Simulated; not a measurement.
Level of theory: DFT PBE, scalar-relativistic, plane waves, PAW. All cells share a 420 eV cutoff and Γ-centred k meshes spaced at most about 0.3 Å⁻¹ (2π included). No spin polarisation.

These are static total energies at zero pressure.

Two relaxed structures of Cs₂S₃:

A.

```
CELL_PARAMETERS angstrom
4.96689 -3.97858 0.00000
4.96689 3.97858 0.00000
-3.63515 0.00000 4.81651
ATOMIC_POSITIONS crystal
Cs 0.87534 0.87534 0.37789
Cs 0.23085 0.23085 0.23072
S 0.50674 0.06835 0.78820
S 0.06835 0.50674 0.78820
S 0.43495 0.43495 0.93207
```

B.

```
CELL_PARAMETERS angstrom
3.91600 -5.59925 0.00000
3.91600 5.59925 0.00000
0.00000 0.00000 8.41014
ATOMIC_POSITIONS crystal
Cs 0.60582 0.39418 0.03247
Cs 0.39418 0.60582 0.53247
Cs 0.07845 0.92155 0.30286
Cs 0.92155 0.07845 0.80286
S 0.30096 0.69904 0.01125
S 0.69904 0.30096 0.51125
S 0.55893 0.87696 0.14696
S 0.44107 0.12304 0.64696
S 0.12304 0.44107 0.14696
S 0.87696 0.55893 0.64696
```

Task: Which would you expect to be lower, and how large is the difference?

Result: B is lower, by 38 meV/atom. A has space group Cm (No. 8), 38.1 Å³/atom and a gap of 1.24 eV on its mesh; B has space group Cmc2_1 (No. 36), 36.9 Å³/atom and a gap of 1.37 eV. Counting S atoms around Cs (those within 1.25 times the shortest such distance or 1.15 times the sum of covalent radii; a plus sign parts nearer from farther groups; a slash parts the counts of unlike sites), A has Cs 7/6+2 and B has Cs 7/7+1. A and B both hold S–S units of three or more atoms. The denser one is the lower, and pressure would at first widen the difference. In A, around Cs on its first site lie 1 S at 3.49 Å, 6 S at 3.70–3.83 Å, 4 Cs at 4.13–4.14 Å and 1 S at 4.44 Å; Cs on its second site is surrounded by 6 S at 3.42–3.52 Å, 4 Cs at 4.13–4.14 Å and 2 S at 4.17 Å; S on a site of symmetry 1 has 1 S at 2.10 Å, 1 S at 3.49 Å and 5 Cs at 3.51–3.83 Å; 1 more site not described. In B, Cs on its first site has 7 S at 3.42–3.71 Å, 1 Cs at 4.03 Å and 1 S at 4.16 Å; around Cs on its second site lie 7 S at 3.50–3.75 Å and 1 Cs at 4.03 Å; S on a site of symmetry m is surrounded by 2 S at 2.10 Å and 2 Cs at 3.42–3.50 Å; 1 more site not described. Origin: A, invented, then shaken at random and relaxed again; B, reached from a cell as deposited in COD, among other starts.

Kohn–Sham gaps at this level usually fall short of measured ones. Cells relaxed within their symmetry can be saddle points.
